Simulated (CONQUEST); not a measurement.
Crystal: GaAs.

```
CELL_PARAMETERS angstrom
3.99777 0.00000 0.00000
0.00000 3.99777 0.00000
0.00000 0.00000 5.65370
ATOMIC_POSITIONS crystal
As 0.00000 0.50000 0.25000
As 0.50000 0.00000 0.75000
Ga 0.00000 0.00000 0.00000
Ga 0.50000 0.50000 0.50000
```

Base run:

```yaml
Program: CONQUEST 1.3
Functional: PBE
Potentials_or_basis: PseudoDojo NC PBE, DZP, grid cutoff 120 Ha
k_mesh: 7 × 7 × 5
Occupations: fermi-dirac, width 0.05 eV
Spin: no spin polarisation
```

Its results: band gap on the k mesh 0.55 eV; pressure 3.9 GPa.

After a change of settings the same cell gave: band gap on the k mesh 0.82 eV; pressure 8.1 GPa. Which change was it?
A. potentials or basis from PseudoDojo NC PBE, DZP, grid cutoff 120 Ha to PseudoDojo NC PBE, SZP, grid cutoff 120 Ha; k mesh from 7 × 7 × 5 to 5 × 5 × 4
B. potentials or basis from PseudoDojo NC PBE, DZP, grid cutoff 120 Ha to PseudoDojo NC PBE, SZP, grid cutoff 120 Ha; k mesh from 7 × 7 × 5 to 6 × 6 × 4
C. potentials or basis from PseudoDojo NC PBE, DZP, grid cutoff 120 Ha to PseudoDojo NC PBE, SZ, grid cutoff 120 Ha
D. potentials or basis from PseudoDojo NC PBE, DZP, grid cutoff 120 Ha to PseudoDojo NC PBE, DZ, grid cutoff 120 Ha

C.

Caveats: the basis of atomic orbitals isn't converged, which shifts pressures, moduli and gaps; the run breaks the cell's symmetry a little; the box holds several primitive cells, so bands are folded and the points are those of the box's own zone (some runs); the atomic basis is small (some runs); an odd mesh through Γ misses points on the zone boundary, where band edges often lie (some runs).

Time and hardware: 7 timed runs behind this (PBE single point) needed 22 s to 2.1 min of wall time each (median 63 s), on one thread of AMD EPYC 7R43 (Zen 3) or Intel Xeon Platinum 8375C (Ice Lake). Launch command: `Conquest`. The hosts were shared with other jobs, which can slow a run.
